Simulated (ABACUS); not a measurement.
TbTe:

```
Tb Te
1.0
     0.00000    3.05500    3.05500
     3.05500    0.00000    3.05500
     3.05500    3.05500    0.00000
Tb Te
1 1
Direct
  0.00000 0.00000 0.00000
  0.50000 0.50000 0.50000
```

```yaml
Program: ABACUS 3.10.1
Task: single point
Functional: PBE
Potentials_or_basis: PseudoDojo NC SR 0.4.1 PBE standard, lanthanides 3+ (f in core)
Cutoff: 1129 eV
Density_cutoff: 4517 eV
Basis: plane waves
k_mesh: 8 × 8 × 8
Occupations: fermi-dirac, width 0.05 eV
Spin: collinear spin, ferromagnetic start
Starting_moments: "[1.0, 1.0] μB"
```

On this cell: largest force zero by symmetry; net moment 0.00 μB per cell; band gap on the k mesh none (metal or under the smearing width).

The same run follows on a disturbed copy (atoms moved at random, drawn with an rms of 0.05 Å):

```
Tb Te
1.0
     0.00000    3.05500    3.05500
     3.05500    0.00000    3.05500
     3.05500    3.05500    0.00000
Tb Te
1 1
Cartesian
  0.0651 0.0163 0.0226
  3.0894 3.0250 3.0513
```

**Question.** What does the disturbed cell give?

**Answer.** The energy (extrapolated to zero smearing) moves by +1.7 meV/atom; largest force 0.383 eV/Å; net moment 0.00 μB per cell; band gap on the k mesh none (metal or under the smearing width).

Forces in eV/Å, atoms in the order of the input:
```
Tb  -0.190 -0.289 -0.163
Te   0.190  0.289  0.163
```

Caveats: the magnetic or orbital state may not be the lowest; all typed moments are zero, and the program then starts from 1 μB on every atom; spin-orbit coupling is left out, which moves the levels of the heavy elements; the 4f electrons are frozen in the core as for a trivalent ion, so they carry no moment and show no levels.

Cost: of two timed runs behind this (PBE single point; inputs of 2 atoms), the shorter needed 22 s of wall time and the longer 2.9 min, on 4 MPI ranks of Intel Xeon Platinum 8488C (Sapphire Rapids). Launch command: `OMP_NUM_THREADS=1 mpirun -np 4 abacus > log`. The hosts were shared with other jobs, which can slow a run.
